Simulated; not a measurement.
## Calculated ¹¹⁹Sn Mössbauer parameters for ZrO2 with Sn replacing Zr

Cell: a supercell of ZrO2 (fluorite type, Fm-3m) built from a computed structure from the Materials Project (it need not be an observed phase), with the ions relaxed around the defect (PBE).

```cif
data_structure
_symmetry_space_group_name_H-M 'P 1'
_symmetry_Int_Tables_number 1
_cell_length_a 7.1986
_cell_length_b 7.1986
_cell_length_c 7.1986
_cell_angle_alpha 60.000
_cell_angle_beta 60.000
_cell_angle_gamma 60.000
_cell_volume 263.77
loop_
_atom_site_label
_atom_site_type_symbol
_atom_site_fract_x
_atom_site_fract_y
_atom_site_fract_z
_atom_site_occupancy
Sn1 Sn 0.00000 0.00000 0.00000 1
Zr2 Zr 0.00000 0.00000 0.50000 1
Zr3 Zr 0.00000 0.50000 0.00000 1
Zr4 Zr 0.00000 0.50000 0.50000 1
Zr5 Zr 0.50000 0.00000 0.00000 1
Zr6 Zr 0.50000 0.00000 0.50000 1
Zr7 Zr 0.50000 0.50000 0.00000 1
Zr8 Zr 0.50000 0.50000 0.50000 1
O9 O 0.12466 0.12466 0.12466 1
O10 O 0.12466 0.12466 0.62602 1
O11 O 0.12466 0.62602 0.12466 1
O12 O 0.12404 0.62532 0.62532 1
O13 O 0.62602 0.12466 0.12466 1
O14 O 0.62532 0.12404 0.62532 1
O15 O 0.62532 0.62532 0.12404 1
O16 O 0.62532 0.62532 0.62532 1
O17 O 0.37468 0.37468 0.37468 1
O18 O 0.37468 0.37468 0.87596 1
O19 O 0.37468 0.87596 0.37468 1
O20 O 0.37398 0.87534 0.87534 1
O21 O 0.87596 0.37468 0.37468 1
O22 O 0.87534 0.37398 0.87534 1
O23 O 0.87534 0.87534 0.37398 1
O24 O 0.87534 0.87534 0.87534 1
```

Atoms are numbered from 1 in the order listed; like atoms form one site, named after its first atom.

All values are calculated (DFT, PBE, plane waves and PAW, scalar-relativistic, 420 eV cutoff, Γ-centred 3×3×3 k-points, Fermi–Dirac smearing 0.01 eV), not measured.

Isomer shifts (against SnO₂) follow from the electron density at the nucleus, δ = α(ρ − ρ₀), with α = 0.099 mm s⁻¹ a₀³ and ρ₀ = 183191.44 a₀⁻³ from a line fitted to 8 measured compounds at this level of theory (rms miss 0.12 mm/s). ΔE_Q = ½eQV_zz(1 + η²/3)^½ with Q = -0.132 b for the 23.9 keV state.

**Question.** What would the ¹¹⁹Sn spectrum's parameters be?

**Answer.** 

| site | atoms | first shell | ρ − ρ₀ (a₀⁻³) | δ (mm/s) | ΔE_Q (mm/s) | η |
| --- | --- | --- | --- | --- | --- | --- |
| Sn | 1 | 8 O at 2.20 Å | 0.6 | 0.06 | 0.00 | – |

The shift of Sn is typical of Sn(IV) in an ionic setting.

The defect repeats with the cell of 24 atoms, so it feels its images: sites between two images don't show the values beside a lone defect, and zeros or small values of η there can come from the images' arrangement. The relaxation keeps the site symmetry m-3m of the start, so the impurity can't leave its site; a start off the site could end lower. This high-symmetry form of ZrO2 is unstable when cold, to shifts of the oxygen columns, towards the tetragonal form. The symmetry of the cell holds that distortion back, wholly or in part, and it would change the field gradients, the more the larger the distortion.

A run of the calculation behind this (24 atoms in its input) took 29 s of wall time on one thread of Arm Neoverse V1. The command was `dft run input.yaml --threads 1 --pin off --max-ram 2560MiB --backend cpu --events-out ev --progress --plain --runs-dir out`. The host was shared, and the program was a development build.
